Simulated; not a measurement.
# Searching the electronic states of CmSi2

Is CmSi2 magnetic at this level, in which order, and do all starts find it? Single-point runs from several starts follow. CmSi2 is taken in its deposited structure (space group I4_1/amd), 6 atoms in the cell. Source: COD entry 1536282.

Method: DFT PBE, PAW, plane waves, scalar-relativistic.

### 1 The system as given

Symmetry: I4_1/amd, No. 141, tetragonal system. The conventional cell has a = 3.963 Å, b = 3.963 Å, c = 13.720 Å, α = 90.00°, β = 90.00°, γ = 90.00°. Cm (site symmetry -4m2) is surrounded by 12 Si at 3.02 to 3.03 Å. Around Si (site symmetry 2mm) lie 3 Si at 2.28 to 2.29 Å and 6 Cm at 3.02 to 3.03 Å.

Coordinates:

```
CELL_PARAMETERS angstrom
-1.98150 1.98150 6.86000
1.98150 -1.98150 6.86000
1.98150 1.98150 -6.86000
ATOMIC_POSITIONS crystal
Cm 0.00000 0.00000 0.00000
Cm 0.75000 0.25000 0.50000
Si 0.41700 0.41700 0.00000
Si 0.16700 0.66700 0.50000
Si 0.33300 0.83300 0.50000
Si 0.58300 0.58300 0.00000
```

Labels such as Si6 number the atoms in the order of the input file.

First come: parallel moments, plain SCF; opposed moments +-, plain SCF; no spin polarisation; spin on, no moments given (the program may seed its own), plain SCF. What is tried next depends on their ends.

“Plain SCF” means no search for lower states. 

Site moments are integrals over atomic spheres and don't add up to the total.

### 2 Parallel moments, plain SCF

input.yaml

```yaml
crystal:
  lattice:
    - [-1.9815, 1.9815, 6.86]
    - [1.9815, -1.9815, 6.86]
    - [1.9815, 1.9815, -6.86]
  atoms:
    - { symbol: Cm, position: [0.0, 0.0, 0.0], spin: 7.0 }
    - { symbol: Cm, position: [0.75, 0.25, 0.5], spin: 7.0 }
    - { symbol: Si, position: [0.417, 0.417, 0.0] }
    - { symbol: Si, position: [0.167, 0.667, 0.5] }
    - { symbol: Si, position: [0.333, 0.833, 0.5] }
    - { symbol: Si, position: [0.583, 0.583, 0.0] }
magnetization:
  spin_polarized: true
hamiltonian:
  xc: pbe
  pseudopotentials: { kind: paw }
basis:
  ecutwfc: 420
kpoints:
  mp_grid: { grid: [5, 5, 7] }
scf:
  occupations: { method: fermi_dirac, width: 0.1 }
  lower_state_search: "off"
output:
  forces: true
  stress: true
```

Run with:

```sh
$ dft run input.yaml --threads 2 --pin off --max-ram 5120MiB --backend cpu --events-out ev --progress --plain --runs-dir out
```

Log, shortened:

```text
Warning: crystal.symmetry: narrowed to the stabiliser of the k-point mesh — unitary ops 16 → 4; excluded 12 operations that carry a point of the 5×5×7 mesh (shift [0, 0, 0]) off the mesh (the run samples exactly the mesh kpoints.mp_grid names, as under crystal.symmetry.detect: false, and [...]
basis.fft_grid_basis auto: the FFT boxes are laid along the combinations [[1, 0, 1], [0, 1, 1], [0, 0, 1]] of the cell's own vectors, 3.963, 3.963 and 7.410 Å long. The dense box has 27×27×50 points. Along the cell's own vectors, as sized, it would have 50×50×50, 3.43 times as many. [...]
Pseudopotentials: kind: paw
Pseudopotential: Cm, paw, valence charge 18, recommended cutoff 420 eV (normal), Cm.paw
Pseudopotential: Si, paw, valence charge 4, recommended cutoff 420 eV (normal), Si.paw
Functional definition: PBE
[...]
Crystal: 6 atoms, lattice volume = 107.739 Å³
Basis set: ecut = 420 eV, 2155 PW (Γ), FFT grids on a1+a3, a2+a3, a3, exchange–correlation on 54×54×100 points (8 copies of the dense FFT grid, shifted against one another)
Bands: 40, of which v1, the nominal top of the filled ones, is band 26 counted from 1 (25 counted from 0)
Symmetry: 4 space group operations
k-points: 54 of 175
[...]
Starting moments: Σ|m| = 14 μB on 2 of 6 sites
[...]
SCF iter   1: F=—  HF=-34932.943973 eV  |F-HF|=—  |Δ(HF+E_count)|=         —  Δρ=1.23e-1 (↑7.48e-2 ↓1.23e-1)  dr2=3.45e0  dr2_m=9.44e0  M=13.092 μB ∫|m|=13.626 μB  β_m=1.00  ethr=3.10e-3  ⟨swp⟩=6.5  Hψ=19476  notcnv=0
[...]
spin=Collinear: Kerker preconditioning applied to the charge; magnetization (m = ρ↑ − ρ↓) channel mixes plain (no charge-response kernel on spin).
[...]
spin-set hold released at iteration 8 (site moments contracting): the magnetisation degrees of freedom join the quasi-Newton model from the next iteration; the mixer history was flushed
[...]
SCF iter  14: F=-34934.848673 eV  HF=-34934.848673 eV  |F-HF|=2.70e-9  |Δ(HF+E_count)|=   2.76e-9  Δρ=2.48e-6 (↑2.23e-6 ↓2.48e-6)  dr2=1.25e-8  dr2_m=2.09e-9  M=12.531 μB ∫|m|=13.554 μB  ethr=1.92e-10  ⟨swp⟩=3.0  Hψ=14764  notcnv=0
[...]
SCF converged after 14 iterations
Magnetization: 12.5308 μB (32.2654 up, 19.7346 down)
Absolute magnetization: 13.5538 μB (∫|ρ↑−ρ↓|, with the PAW one-centre terms)
Spin contamination: 0.5407 ħ² per cell (⟨S²⟩ above its minimum at these occupations)
Per-site moments (μB) at R_I (Å): [(6.363237120088202, 1.2477329863938738), (6.3632371200882, 1.2477329863938738), (-0.0689230022940416, 0.9394770000000001), (-0.06892300229404173, 0.9394770000000002), (-0.06892300229404204, 0.9394770000000002), (-0.0689230022940423, 0.9394770000000001)]
Free energy (F): -34934.848673 eV
[...]
E sigma→0 (E₀):  -34934.785403 eV
Entropy (-TS):   -0.126540 eV (-21.090 meV/atom)
Fermi energy:    14.491891 eV
[...]
--- Forces (eV/Å), atoms counted from 1 ---
  atom   1  Cm     0.00251430    -0.00251430     0.00000000
  atom   2  Cm    -0.00251430     0.00251430     0.00000000
  atom   3  Si    -0.00638307    -0.00026530    -0.07398401
  atom   4  Si    -0.00026530    -0.00638307    -0.07398401
  atom   5  Si     0.00638307     0.00026530     0.07398401
  atom   6  Si     0.00026530     0.00638307     0.07398401
[...]
--- Stress (GPa, compression-positive) ---
        6.245685       0.035951      -0.005439
        0.035951       6.245685      -0.005439
       -0.005439      -0.005439       8.048619
  P = ⅓ Tr σ = 6.8467 GPa (68.467 kbar)
```

Caution: an open 5f shell can settle in several states, and this one may not be the lowest; without spin-orbit coupling the 5f moments are spin alone, and levels and order of states can change in kind.

Wall time 30 s (2 threads of Arm Neoverse V1, shared host); peak memory 0.6 GiB.

End: ferromagnetic, site moments Cm1 6.36, Cm2 6.36 μB, total 12.53 μB per cell, no gap on the k-mesh.

### 3 Opposed moments +-, plain SCF

Changes to input.yaml since step 2:

```diff
@@ -7,3 +7,3 @@
     - { symbol: Cm, position: [0.0, 0.0, 0.0], spin: 7.0 }
-    - { symbol: Cm, position: [0.75, 0.25, 0.5], spin: 7.0 }
+    - { symbol: Cm, position: [0.75, 0.25, 0.5], spin: -7.0 }
     - { symbol: Si, position: [0.417, 0.417, 0.0] }
@@ -27 +27,5 @@
   stress: true
+  write_density: true
+  write_potential: true
+  elf: true
+  volumetric_format: npy
```

Run with:

```sh
$ dft run input.yaml --threads 2 --pin off --max-ram 5120MiB --backend cpu --events-out ev --progress --plain --runs-dir out
```

Log:

```text
Warning: crystal.symmetry: narrowed to the stabiliser of the k-point mesh — unitary ops 8 → 2; excluded 6 operations that carry a point of the 5×5×7 mesh (shift [0, 0, 0]) off the mesh (the run samples exactly the mesh kpoints.mp_grid names, as under crystal.symmetry.detect: false, and its converged state has the mesh's symmetry, not the crystal's; ε∞, the Born charges and the force constants of a linear response (`dielectric:` by the response, `phonons.method: dfpt`) are averaged over those of the crystal's operations that the state keeps within a tolerance, where `mesh_tensors`, `unaveraged_element` or `gamma_mean_max_change_ev_ang2` stands beside them; a row that `dielectric.field_direction` solves alone is averaged likewise, with nothing beside; a Γ-centred mesh of equal divisions is mapped onto itself by every operation and keeps the whole group, as does a half-shifted one under kpoints.further_shifts: images)
basis.fft_grid_basis auto: the FFT boxes are laid along the combinations [[1, -1, 0], [0, 1, 0], [1, 0, 1]] of the cell's own vectors, 5.605, 7.410 and 3.963 Å long. The dense box has 40×50×27 points. Along the cell's own vectors, as sized, it would have 50×50×50, 2.31 times as many. [...]
[... 10 lines as in an earlier run ...]
Basis set: ecut = 420 eV, 2155 PW (Γ), FFT grids on a1−a2, a2, a1+a3, exchange–correlation on 80×100×54 points (8 copies of the dense FFT grid, shifted against one another)
[... 1 line as in an earlier run ...]
Symmetry: 2 space group operations
k-points: 54 of 175 (time reversal used)
[... 6 lines as in an earlier run ...]
Starting moments: Σ|m| = 14 μB on 2 of 6 sites
[... 2 lines as in an earlier run ...]
SCF iter   1: F=—  HF=-34933.111931 eV  |F-HF|=—  |Δ(HF+E_count)|=         —  Δρ=1.03e-1 (↑1.03e-1 ↓1.03e-1)  dr2=3.34e0  dr2_m=9.67e0  M=-0.000 μB ∫|m|=13.884 μB  β_m=1.00  ethr=3.10e-3  ⟨swp⟩=6.5  Hψ=19868  notcnv=0
preconditioner: auto → Kerker (q_TF=auto, 2.416 Å⁻¹)  [metal: Δε(μ)=0.031 eV  Ē_g=9.860 eV  σ=0.100 eV  W_gap=0.08  n_scr=24 (ndim 8)  ℏωp=24.8 eV  f_vac=0.000  D(μ)=3.89/eV (n_scr^D=32)]
[... 1 line as in an earlier run ...]
SCF iter   2: F=—  HF=-34929.381013 eV  |F-HF|=—  |Δ(HF+E_count)|=    3.73e0  Δρ=1.49e-2 (↑1.48e-2 ↓1.49e-2)  dr2=3.38e-1  dr2_m=1.07e-1  M=0.000 μB ∫|m|=13.609 μB  β_m=0.30  ethr=3.10e-3  ⟨swp⟩=2.0  Hψ=9476  notcnv=0  defer=30
SCF iter   3: F=—  HF=-34932.001541 eV  |F-HF|=—  |Δ(HF+E_count)|=    2.62e0  Δρ=1.12e-2 (↑1.12e-2 ↓1.11e-2)  dr2=1.54e-1  dr2_m=7.41e-2  M=-0.000 μB ∫|m|=13.641 μB  β_m=1.00  ethr=6.50e-4  ⟨swp⟩=2.0  Hψ=8468  notcnv=0  defer=30
SCF iter   4: F=—  HF=-34933.014232 eV  |F-HF|=—  |Δ(HF+E_count)|=    1.01e0  Δρ=1.77e-3 (↑1.73e-3 ↓1.77e-3)  dr2=3.70e-3  dr2_m=1.02e-3  M=0.002 μB ∫|m|=13.586 μB  β_m=1.00  ethr=2.96e-4  ⟨swp⟩=2.1  Hψ=8574  notcnv=0  defer=30
SCF iter   5: F=—  HF=-34933.968941 eV  |F-HF|=—  |Δ(HF+E_count)|=   9.55e-1  Δρ=2.14e-3 (↑2.11e-3 ↓2.14e-3)  dr2=5.73e-3  dr2_m=1.89e-3  M=-0.001 μB ∫|m|=13.601 μB  β_m=1.00  ethr=7.11e-6  ⟨swp⟩=3.0  Hψ=8214  notcnv=0  defer=30
SCF iter   6: F=—  HF=-34934.380701 eV  |F-HF|=—  |Δ(HF+E_count)|=   4.12e-1  Δρ=1.03e-3 (↑1.00e-3 ↓1.03e-3)  dr2=9.93e-4  dr2_m=9.35e-4  M=0.000 μB ∫|m|=13.636 μB  β_m=1.00  ethr=7.11e-6  ⟨swp⟩=2.6  Hψ=7570  notcnv=0  defer=30
SCF iter   7: F=—  HF=-34934.584173 eV  |F-HF|=—  |Δ(HF+E_count)|=   2.03e-1  Δρ=6.66e-4 (↑6.66e-4 ↓6.23e-4)  dr2=1.68e-3  dr2_m=2.50e-4  M=-0.001 μB ∫|m|=13.662 μB  β_m=1.00  ethr=1.91e-6  ⟨swp⟩=3.0  Hψ=7591  notcnv=0  defer=30
SCF iter   8: F=—  HF=-34934.692972 eV  |F-HF|=—  |Δ(HF+E_count)|=   1.09e-1  Δρ=3.27e-4 (↑3.27e-4 ↓2.97e-4)  dr2=4.27e-5  dr2_m=7.50e-5  M=-0.000 μB ∫|m|=13.678 μB  β_m=1.00  ethr=1.91e-6  ⟨swp⟩=2.0  Hψ=7142  notcnv=0  defer=30
SCF iter   9: F=—  HF=-34934.748547 eV  |F-HF|=—  |Δ(HF+E_count)|=   5.56e-2  Δρ=2.74e-4 (↑2.74e-4 ↓2.73e-4)  dr2=1.06e-4  dr2_m=6.19e-5  M=-0.000 μB ∫|m|=13.690 μB  β_m=0.30  ethr=8.21e-8  ⟨swp⟩=3.0  Hψ=7682  notcnv=0  defer=34
Mixer restart at iter 9: flushing history
spin-set hold released at iteration 9 (site moments contracting): the magnetisation degrees of freedom join the quasi-Newton model from the next iteration; the mixer history was flushed
SCF iter  10: F=—  HF=-34934.778014 eV  |F-HF|=—  |Δ(HF+E_count)|=   2.95e-2  Δρ=3.43e-4 (↑3.41e-4 ↓3.43e-4)  dr2=1.20e-4  dr2_m=1.04e-4  M=-0.000 μB ∫|m|=13.698 μB  β_m=0.65  ethr=8.21e-8  ⟨swp⟩=3.0  Hψ=7675  notcnv=0  defer=37
SCF iter  11: F=—  HF=-34934.807663 eV  |F-HF|=—  |Δ(HF+E_count)|=   2.96e-2  Δρ=1.84e-4 (↑1.84e-4 ↓1.72e-4)  dr2=1.50e-5  dr2_m=2.90e-5  M=-0.000 μB ∫|m|=13.716 μB  β_m=0.80  ethr=8.21e-8  ⟨swp⟩=3.5  Hψ=9368  notcnv=0  defer=38
SCF iter  12: F=—  HF=-34934.807689 eV  |F-HF|=—  |Δ(HF+E_count)|=   2.61e-5  Δρ=4.88e-5 (↑2.57e-5 ↓4.88e-5)  dr2=5.90e-6  dr2_m=8.39e-7  M=0.000 μB ∫|m|=13.716 μB  β_m=0.86  ethr=2.88e-8  ⟨swp⟩=2.0  Hψ=7002  notcnv=0  defer=38
SCF iter  13: F=—  HF=-34934.807691 eV  |F-HF|=—  |Δ(HF+E_count)|=   1.71e-6  Δρ=5.80e-5 (↑4.59e-5 ↓5.80e-5)  dr2=1.43e-5  dr2_m=1.21e-7  M=-0.001 μB ∫|m|=13.715 μB  β_m=0.86  ethr=1.13e-8  ⟨swp⟩=2.0  Hψ=7215  notcnv=0  defer=38
SCF iter  14: F=—  HF=-34934.807689 eV  |F-HF|=—  |Δ(HF+E_count)|=   1.73e-6  Δρ=1.26e-5 (↑1.26e-5 ↓9.18e-6)  dr2=5.26e-7  dr2_m=5.73e-9  M=0.000 μB ∫|m|=13.716 μB  β_m=0.93  ethr=1.13e-8  ⟨swp⟩=2.0  Hψ=6638  notcnv=0  defer=39
SCF iter  15: F=—  HF=-34934.807689 eV  |F-HF|=—  |Δ(HF+E_count)|=   1.12e-8  Δρ=1.04e-5 (↑1.04e-5 ↓9.25e-6)  dr2=6.24e-7  dr2_m=8.26e-9  M=-0.000 μB ∫|m|=13.716 μB  β_m=0.93  ethr=1.01e-9  ⟨swp⟩=2.0  Hψ=6915  notcnv=0  defer=39
SCF iter  16: F=-34934.807689 eV  HF=-34934.807689 eV  |F-HF|=9.81e-9  |Δ(HF+E_count)|=   6.49e-8  Δρ=1.74e-6 (↑1.68e-6 ↓1.74e-6)  dr2=1.47e-8  dr2_m=1.19e-10  M=0.000 μB ∫|m|=13.716 μB  ethr=1.92e-10  ⟨swp⟩=8.9  Hψ=24920  notcnv=0
SCF 1 converged in 16 iterations: F = -34934.807689 eV  dr2 = 1.47e-8
SCF converged after 16 iterations
Magnetization: 0.0000 μB (26.0000 up, 26.0000 down)
Absolute magnetization: 13.7174 μB (∫|ρ↑−ρ↓|, with the PAW one-centre terms)
Spin contamination: 6.6721 ħ² per cell (⟨S²⟩ above its minimum at these occupations)
Per-site moments (μB) at R_I (Å): [(6.468863866534108, 1.2477329863938738), (-6.468862495643515, 1.2477329863938738), (-0.0124396490805654, 0.9394770000000001), (0.01243970261172298, 0.9394770000000002), (0.012439702611723141, 0.9394770000000002), (-0.012439649080564866, 0.9394770000000001)]
Free energy (F): -34934.807689 eV
Harris-Foulkes:  -34934.807689 eV  (|F-HF|=9.81e-9)
Internal energy: -34934.669459 eV  (E = F + TS)
E sigma→0 (E₀):  -34934.738574 eV
Entropy (-TS):   -0.138230 eV (-23.038 meV/atom)
Fermi energy:    14.497829 eV
--- Per-component energies (eV) ---
  E_band       = 166.338927
  E_kinetic    = 897.922727
  E_local      = -3845.336265  (includes V_loc(G=0)·N_el)
  E_nonlocal   = 1660.064239
  E_hartree    = 1499.363959
  E_xc         = -583.652459
  E_vxc        = -586.048704  (∫ρ·V_xc dr)
  E_paw        = -29859.157222  (= ΣΔE_a)
  E_vpaw       = -959.000182  (= ΣTr[D̂ρ^β])
  E_aug_tail   = 0.000026  (compensation charges beyond the density's cutoff)
  E_ewald      = -4703.874465
  E_smearing   = -0.138230  (= −TS)
  E_closure    = 0.000000  (closes the sum)
  Σ components = -34934.807689   (vs F -34934.807689, Δ=0.00e0)
--- Forces (eV/Å), atoms counted from 1 ---
  atom   1  Cm    -0.00601283     0.00601283     0.00000000
  atom   2  Cm     0.00601282    -0.00601282     0.00000000
  atom   3  Si     0.01229989    -0.00156643    -0.14014091
  atom   4  Si    -0.00156642     0.01229989    -0.14013814
  atom   5  Si    -0.01229989     0.00156642     0.14013814
  atom   6  Si     0.00156643    -0.01229989     0.14014091
  max |Σ_I F_I| component: 1.43e-9 eV/Å
--- Stress (GPa, compression-positive) ---
        6.883781       0.038040      -0.027665
        0.038040       6.883781      -0.027665
       -0.027665      -0.027665       9.183641
  P = ⅓ Tr σ = 7.6504 GPa (76.504 kbar)
--- Band table (eV; the first three rows and the last of 108) ---
  k-point 0 ↑: bands = ["-36.8873", "-33.3083", "-7.0881", "-6.8852", "-6.8830", "-4.5102", "-4.3268", "-4.3255", "1.9016", "4.9967", "5.3593", "10.6100", "10.6103", "10.9897", "11.5241", "11.6055", "11.6058", "11.6203", "11.8095", "11.8111", "11.8984", "12.1079", "12.7238", "12.7243", "13.4647", "13.5842", "14.3895", "14.8974", "14.8975", "15.4613", "15.4878", "15.9208", "15.9209", "16.3778", "16.4296", "16.6758", "17.3323", "17.3341", "17.7166", "17.7174"]
  k-point 1 ↑: bands = ["-36.8856", "-33.3060", "-7.0654", "-6.9515", "-6.9323", "-4.4913", "-4.4306", "-4.3872", "2.4080", "5.0168", "5.7207", "9.3945", "9.7662", "10.6078", "11.0160", "11.5985", "11.6909", "11.7435", "11.7898", "11.9139", "12.0785", "12.2181", "12.3519", "13.5409", "13.9177", "13.9575", "14.3508", "14.4857", "14.9751", "15.3495", "15.4240", "15.7568", "15.9927", "16.0040", "16.2482", "16.5650", "16.8923", "17.6465", "17.8098", "18.2366"]
  k-point 2 ↑: bands = ["-36.8818", "-33.3009", "-7.0685", "-7.0448", "-7.0147", "-4.5936", "-4.5442", "-4.4272", "3.4356", "5.2790", "5.5786", "8.6507", "8.9914", "9.5373", "10.6429", "11.7145", "11.7702", "11.7964", "11.8162", "11.8969", "11.9281", "12.1654", "12.2198", "12.6838", "13.3813", "14.1572", "14.6103", "15.0281", "15.2431", "15.6653", "15.6726", "15.6848", "15.8290", "16.0296", "16.5794", "17.3712", "17.4529", "18.6319", "19.0990", "19.1500"]
  k-point 53 ↓: bands = ["-36.8860", "-33.3067", "-7.0590", "-6.9768", "-6.8777", "-4.5305", "-4.4571", "-4.3145", "3.1323", "3.1966", "7.8874", "8.3900", "9.5154", "10.5116", "11.4035", "11.6124", "11.6934", "11.7662", "11.7917", "11.9169", "11.9640", "12.0564", "12.3585", "12.5322", "13.6343", "14.0475", "14.2984", "14.9446", "15.3621", "15.4284", "15.6718", "15.7804", "15.9907", "16.1417", "16.9793", "17.5271", "17.6734", "18.0007", "18.2449", "18.5051"]
```

Caution: an open 5f shell can settle in several states, and this one may not be the lowest; without spin-orbit coupling the 5f moments are spin alone, and levels and order of states can change in kind.

It took 72 s on 2 threads of Arm Neoverse V1, shared host; peak memory 0.63 GiB.

Result: antiferromagnetic (magnetic neighbours of Cm1 with a moment over 0.3 of its own that point the other way: 4 of 8 at 3.96 Å, 8 of 12 at 5.60 Å), site moments Cm1 6.47, Cm2 -6.47 μB, total 0.00 μB per cell, no gap on the k-mesh. It lies 6.8 meV/atom above the lowest state so far (step 2).

Axes a, b and c in the maps are those of this run's conventional cell (a, b, c = 3.963, 3.963, 13.720 Å).

Density in a lattice plane of the grid's cell (edges 3.96 and 13.72 Å, at 0.000 of the third edge), which holds Cm and Si. It is the smooth density of the valence electrons, not physical close to the nuclei.

Values in e/Å³, 12 rows by 6 columns:
```
 0.53  0.25  0.11  0.11  0.11  0.25
 0.11  0.11  0.25  0.53  0.25  0.11
 0.10  0.26  3.41 12.73  3.41  0.26
 0.28  0.23  0.29  0.54  0.29  0.23
 0.06  0.36  0.21  0.11  0.21  0.36
 0.54  0.35  0.15  0.10  0.15  0.35
 0.06  0.39  0.34  0.28  0.34  0.39
 0.28  0.34  0.39  0.06  0.39  0.34
 0.10  0.15  0.35  0.54  0.35  0.15
 0.11  0.21  0.36  0.06  0.36  0.21
 0.53  0.29  0.23  0.28  0.23  0.29
13.25  3.49  0.26  0.10  0.26  3.49
```
Columns run along the first of these edges and rows up along the second, over one cell in 6 and 12 even steps from the bottom left corner. Atoms in the plane (fractional): Cm at (0.00, 0.00), Cm at (0.50, 0.75), Si at (0.00, 0.42), Si at (0.50, 0.17), Si at (0.50, 0.33), Si at (0.00, 0.58).

Spin density (up less down) in a lattice plane of the grid's cell (edges 3.96 and 13.72 Å, at 0.000 of the third edge), which holds Cm and Si.

Ten even steps from ' ' (-9.41 e/Å³) to '@' (9.86 e/Å³):
```
++++======++
============
============
============
======  ====
============
============
============
============
============
============
============
============
============
============
============
============
============
++++======++
@@++======++
```
Columns run along the first of these edges and rows up along the second, over one cell in 6 and 20 even steps from the bottom left corner. Atoms in the plane (fractional): Cm at (0.00, 0.00), Cm at (0.50, 0.75), Si at (0.00, 0.42), Si at (0.50, 0.17), Si at (0.50, 0.33), Si at (0.00, 0.58).

### 4 No spin polarisation

input.yaml

```yaml
crystal:
  lattice:
    - [-1.9815, 1.9815, 6.86]
    - [1.9815, -1.9815, 6.86]
    - [1.9815, 1.9815, -6.86]
  atoms:
    - { symbol: Cm, position: [0.0, 0.0, 0.0] }
    - { symbol: Cm, position: [0.75, 0.25, 0.5] }
    - { symbol: Si, position: [0.417, 0.417, 0.0] }
    - { symbol: Si, position: [0.167, 0.667, 0.5] }
    - { symbol: Si, position: [0.333, 0.833, 0.5] }
    - { symbol: Si, position: [0.583, 0.583, 0.0] }
hamiltonian:
  xc: pbe
  pseudopotentials: { kind: paw }
basis:
  ecutwfc: 420
kpoints:
  mp_grid: { grid: [5, 5, 7] }
scf:
  occupations: { method: fermi_dirac, width: 0.1 }
  lower_state_search: "off"
output:
  forces: true
  stress: true
```

Run with:

```sh
$ dft run input.yaml --threads 2 --pin off --max-ram 5120MiB --backend cpu --events-out ev --progress --plain --runs-dir out
```

Log, shortened:

```text
[... 2 lines as in an earlier run ...]
band count auto-derived: 38 (N_el = 52.0; filled up to band 26; 32 by the electrons, moments and atoms)
[... 11 lines as in an earlier run ...]
Bands: 38, of which v1, the nominal top of the filled ones, is band 26 counted from 1 (25 counted from 0)
[... 7 lines as in an earlier run ...]
[...]
[... 2 lines as in an earlier run ...]
SCF iter   1: F=—  HF=-34927.357825 eV  |F-HF|=—  |Δ(HF+E_count)|=         —  Δρ=7.28e-3  dr2=5.20e-2  ethr=1.77e-3  ⟨swp⟩=6.9  Hψ=9532  notcnv=0
[...]
SCF iter  11: F=-34927.361437 eV  HF=-34927.361437 eV  |F-HF|=2.90e-9  |Δ(HF+E_count)|=   3.42e-8  Δρ=2.78e-6  dr2=3.85e-9  ethr=1.92e-10  ⟨swp⟩=2.9  Hψ=6098  notcnv=0
[...]
SCF converged after 11 iterations
Free energy (F): -34927.361437 eV
[...]
E sigma→0 (E₀):  -34926.815037 eV
Entropy (-TS):   -1.092802 eV (-182.134 meV/atom)
Fermi energy:    13.811956 eV
[...]
--- Forces (eV/Å), atoms counted from 1 ---
  atom   1  Cm     0.00009660    -0.00009660     0.00000000
  atom   2  Cm    -0.00009660     0.00009660     0.00000000
  atom   3  Si    -0.00008948     0.00000586    -0.01553451
  atom   4  Si     0.00000586    -0.00008948    -0.01553451
  atom   5  Si     0.00008948    -0.00000586     0.01553451
  atom   6  Si    -0.00000586     0.00008948     0.01553451
[...]
--- Stress (GPa, compression-positive) ---
       -3.324595      -0.000217       0.000421
       -0.000217      -3.324595       0.000421
        0.000419       0.000419       0.791602
  P = ⅓ Tr σ = -1.9525 GPa (-19.525 kbar)
```

Wall time 10 s (2 threads of Arm Neoverse V1, shared host); peak memory 0.48 GiB.

The state reached is non-magnetic (no spin polarisation), no gap on the k-mesh. Against step 2, the lowest until now, it is 1248 meV/atom higher.

(Continued in part 2 of 2.)
